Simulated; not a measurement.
**LaMgGa: properties at the relaxed cell**

The task here is to estimate one member of a computed series from the others.

Method: DFT PBE, scalar-relativistic, plane waves, PAW.

### The structure to begin with

It takes space group P-62m (No. 189, hexagonal). Conventional cell: a = 7.600 Å, b = 7.600 Å, c = 4.629 Å, α = 90.00°, β = 90.00°, γ = 120.00°. Around La (site symmetry m2m) lie 5 Ga at 3.21 to 3.24 Å and 6 Mg at 3.44 to 3.63 Å. Mg (site symmetry m2m) has 4 Ga at 2.94 to 2.95 Å and 2 Mg at 3.18 Å as nearest neighbours. Around Ga (site symmetry -6) lie 3 Mg at 2.94 Å and 6 La at 3.24 Å. Ga (site symmetry -62m) is surrounded by 6 Mg at 2.95 Å and 3 La at 3.21 Å.

Structure file:

```
La Mg Ga
1.0
     7.59955    0.00000    0.00000
    -3.79978    6.58140    0.00000
     0.00000    0.00000    4.62922
La Mg Ga
3 3 3
Direct
  0.57701 0.00000 0.00000
  0.42299 0.42299 0.00000
  0.00000 0.57701 0.00000
  0.24171 0.00000 0.50000
  0.75829 0.75829 0.50000
  0.00000 0.24171 0.50000
  0.33333 0.66667 0.50000
  0.66667 0.33333 0.50000
  0.00000 0.00000 0.00000
```

This cell was relaxed beforehand with the same method: volume 25.73 Å³/atom, gap on the mesh none (metal).

The first run:

input.yaml reads:

```yaml
crystal:
  lattice:
    - [7.599550474, 0.0, 0.0]
    - [-3.799775237, 6.5814037679, 0.0]
    - [0.0, 0.0, 4.6292239286]
  atoms:
    - { symbol: La, position: [0.5770075459, 0.0, 0.0] }
    - { symbol: La, position: [0.4229924541, 0.4229924541, 0.0] }
    - { symbol: La, position: [0.0, 0.5770075459, 0.0] }
    - { symbol: Mg, position: [0.2417071024, 0.0, 0.5] }
    - { symbol: Mg, position: [0.7582928976, 0.7582928976, 0.5] }
    - { symbol: Mg, position: [0.0, 0.2417071024, 0.5] }
    - { symbol: Ga, position: [0.3333333333, 0.6666666667, 0.5] }
    - { symbol: Ga, position: [0.6666666667, 0.3333333333, 0.5] }
    - { symbol: Ga, position: [0.0, 0.0, 0.0] }
basis:
  ecutwfc: 420
kpoints:
  mp_grid: { grid: [6, 6, 8] }
hamiltonian:
  xc: pbesol
scf:
  occupations: { method: gaussian, width: 0.1 }
output:
  forces: true
  stress: true
  eigenvalues: true
relax:
  adjacent_minimum: "off"
  f_tol: 0.005
  max_steps: 50
  cell: { stress_tol: 0.05 }
```

Run with:

```sh
> dft run input.yaml --threads 4 --pin off --max-ram 10240MiB --backend cpu --events-out ev --progress --plain --runs-dir out
```

Among the steps run: The cell under PBEsol; The cell under PBE+D3(BJ); The cell under LDA; The cell under r2SCAN.

One table of the session follows, with a row left open; its other results are not shown here.

It belongs to the step «Relaxed cells side by side». 

| functional | a (Å) | b (Å) | c (Å) | volume (Å³/atom) |
| --- | --- | --- | --- | --- |
| PBE | 7.600 | 7.600 | 4.629 | 25.73 |
| PBEsol | ? | ? | ? | ? |
| PBE+D3(BJ) | 7.474 | 7.474 | 4.578 | 24.60 |
| LDA | 7.396 | 7.396 | 4.526 | 23.82 |
| r2SCAN | 7.584 | 7.584 | 4.628 | 25.62 |

**Question.** Estimate the row for PBEsol.

As computed: a (Å): 7.487; b (Å): 7.487; c (Å): 4.573; volume (Å³/atom): 24.66. In the column «a (Å)» it lies between PBE+D3(BJ) (7.474) and r2SCAN (7.584).

Wall time of the runs with 9 atoms in the input, where recorded: PBE cell relaxation, 1.9 min; PBEsol cell relaxation, 2.5 min; LDA cell relaxation, 2.5 min; PBE+D3(BJ) cell relaxation, 2.5 min; r2SCAN cell relaxation, 3.6 min. They ran on 4 threads of Arm Neoverse N1. This isn't a like-for-like benchmark. The hosts were shared, and the program was a development build.
